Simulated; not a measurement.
## Calculated coordination and ¹⁴N quadrupole coupling for Ti4AlN3

Cell: a structure deposited in the COD, its atoms then relaxed with PBE in this cell.

```
Ti Al N
1.0
     2.99100    0.00000    0.00000
    -1.49550    2.59028    0.00000
     0.00000    0.00000   23.39600
Ti Al N
8 2 6
Direct
  0.00000 0.00000 0.15441
  0.00000 0.00000 0.65441
  0.00000 0.00000 0.34559
  0.00000 0.00000 0.84559
  0.33333 0.66667 0.05391
  0.66667 0.33333 0.55391
  0.33333 0.66667 0.44609
  0.66667 0.33333 0.94609
  0.33333 0.66667 0.25000
  0.66667 0.33333 0.75000
  0.00000 0.00000 0.00000
  0.00000 0.00000 0.50000
  0.66667 0.33333 0.10570
  0.33333 0.66667 0.60570
  0.66667 0.33333 0.39430
  0.33333 0.66667 0.89430
```

Atom numbers follow the list; atoms alike are taken as one site, whose name carries the number of the first.

All values are calculated (DFT, PBE, plane waves and PAW, scalar-relativistic, 420 eV cutoff, Γ-centred 14×14×2 k-points, Fermi–Dirac smearing 0.05 eV), not measured.

Q(¹⁴N) = 20.44 mb.

Task: Order the N environments from the weakest to the strongest quadrupole coupling.
A. N11: 6 Ti at 2.14 Å
B. N13: 6 Ti at 2.07–2.11 Å

Result: B (0.068 MHz, η = 0.00), A (0.156 MHz, η = 0.00).

An axis of threefold or higher order runs through N13 and N11, so V_zz lies along it and η is zero.

The run finds no gap above 0.1 eV (a metal, or nearly one), so the gradients can move by 10 % or more with the k-mesh.

Run time: the run behind this (16 atoms in its input) took 70 s (wall time) on 4 threads of Intel Xeon Platinum 8259CL (Skylake/Cascade Lake), with a peak memory of 1.1 GiB. The command was `dft run input.yaml --threads 4 --pin off --max-ram 8192MiB --backend cpu --events-out ev --progress --plain --runs-dir out`. The host was shared with other jobs. The program was a development build.
